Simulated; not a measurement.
Mo: enthalpy against pressure

Mo, Im-3m, a = 3.150 Å. The program: r2SCAN, PAW, 500 eV, Γ-centred 18×18×18 mesh on 1 atom, Gaussian smearing 0.10 eV; no spin polarisation. Cell and atoms are relaxed at each pressure, and no other structure is tried, so the rows at high pressure may lie past a change of phase. y is the enthalpy over the state at zero pressure; there V0 = 15.634 Å³/atom. The pressures are the targets, met within 0.05 GPa.

| P (GPa) | y (eV/atom) |
| --- | --- |
| -2.0 | -0.1959 |
| 0.0 | 0.0000 |
| 2.0 | 0.1944 |
| 5.0 | 0.4835 |
| 10.0 | 0.9586 |
| 20.0 | ? |
| 40.0 | 3.6690 |

Task: Fit y = c1 P + c2 P² + c3 P³ to the other rows, say what c1 and c2 mean, and predict the missing value.

Result: Least squares on the rows shown. y = 0.097578 P − 0.00018030 P² + 8.4938×10⁻⁷ P³. Since dH/dP = V, c1 is V0: 0.097578 eV/GPa × 160.2 = 15.632 Å³ against 15.634; c2 = −V0/(2B0) gives B0 = 271 GPa, where a Birch–Murnaghan fit to the volumes of the same runs (not shown) gives 271 GPa. At P = 20.0 the fit asked for gives 1.8862 eV/atom. The run gave 1.8868 eV/atom, so the fit is 0.0006 eV/atom too low, a small miss on the scale of the series.

Cost: 7 of the runs behind this took 17 to 53 s of wall time each (median 31 s), on one thread of Intel Xeon at 2.5 GHz (Skylake/Cascade Lake), where recorded. Of these: r2SCAN cell relaxation, 53 s. Some hosts were shared, and the program was a development build.
